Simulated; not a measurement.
The system is CrCuO2.

```xyz
4
Lattice="1.4867 0.8583 5.7000 -1.4867 0.8583 5.7000 0.0000 -1.7167 5.7000" Properties=species:S:1:pos:R:3 pbc="T T T"
Cu    0.0000    0.0000    0.0000
Cr    0.0000    0.0000    8.5500
O     0.0000    0.0000   15.2546
O     0.0000    0.0000    1.8454
```

* Program: an electronic-structure code
* Task: single point
* Functional: PBE
* Potentials or basis: all-electron LAPW, scalar-relativistic
* Cutoff: 495 eV (chosen from the basis error)
* Basis error allowed: 0.001 eV/atom
* k mesh: 10 × 10 × 10
* Occupations: fermi-dirac, width 0.05 eV
* Spin: collinear spin, ferromagnetic start
* Starting moments: [0.6, 3.0, 0.0, 0.0] μB

On this cell: pressure 4.1 GPa; largest force 0.028 eV/Å; net moment 3.00 μB per cell; site moments Cu +0.02; Cr +2.58; O +0.01 μB; band gap on the k mesh 1.12 eV, indirect (least direct gap 1.30 eV).

The same run follows on a disturbed copy (atoms moved at random, drawn with an rms of 0.05 Å):

```xyz
4
Lattice="1.4867 0.8583 5.7000 -1.4867 0.8583 5.7000 0.0000 -1.7167 5.7000" Properties=species:S:1:pos:R:3 pbc="T T T"
Cu   -0.0255   -0.0314    0.0164
Cr    0.0163    0.0197    8.5332
O    -0.0063    0.0146   15.2501
O    -0.0175    0.0195    1.8308
```

What changes?

The energy moves by +5.3 meV/atom; pressure 4.1 GPa; largest force 0.722 eV/Å; net moment 3.00 μB per cell; site moments Cu +0.02; Cr +2.56; O +0.01 μB; band gap on the k mesh 1.10 eV, indirect (least direct gap 1.29 eV).

Forces on the atoms (eV/Å):
```
Cu   0.027  0.130 -0.709
Cr  -0.429 -0.025  0.271
O    0.129 -0.040  0.045
O    0.273 -0.065  0.393
```

Stress tensor (GPa, compression positive):
```
 3.99  0.26 -0.46
 0.26  4.07  0.23
-0.46  0.23  4.33
```

Caveats: only a ferromagnetic start was run, and an antiferromagnetic order may lie lower in energy.

A k mesh can miss the band edges.

Of two timed runs behind this (PBE single point; inputs of 4 atoms), the shorter took 1.8 min of wall time and the longer 12 min, on 4 threads of Intel Xeon at 2.5 GHz (Skylake/Cascade Lake). Launch command: `dft run input.yaml --threads 4 --pin off --max-ram 12288MiB --backend cpu --events-out ev --progress --plain --runs-dir out`. The hosts were shared, so the times are rough. The program was a development build.
